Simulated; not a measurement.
Method: DFT PBE, scalar-relativistic, plane waves, PAW.

Cutoff 420 eV; k points 14×14×14 on the computed 4-atom cell (Γ-centred); Gaussian smearing, width 0.10 eV; no spin polarisation.

```
Cd Pd
1.0
    -2.06291    2.06291    4.15509
     2.06291   -2.06291    4.15509
     2.06291    2.06291   -4.15509
Cd Pd
1 3
Direct
  0.97195 0.97195 0.00000
  0.75147 0.25147 0.50000
  0.25147 0.75147 0.50000
  0.52511 0.52511 0.00000
```

Q: Is this geometry at equilibrium? Which atom feels the largest force?

A: It isn't. Atom 1 (Cd) feels (0.00, 0.00, 1.20) eV/Å, 1.197 eV/Å in size.

Q: Give all forces and the stress.

A:
```csv
atom,Fx,Fy,Fz
Cd1,0.000,0.000,1.197
Pd2,0.000,0.000,-0.216
Pd3,0.000,0.000,-0.216
Pd4,0.000,0.000,-0.764
```
Stress (GPa, compression positive):
```
-6.13  0.00  0.00
 0.00 -6.13  0.00
 0.00  0.00 -6.75
```

The PBE single point behind this (4 atoms in its input) took 34 s of wall time on one thread (processor not recorded). The program was a development build.
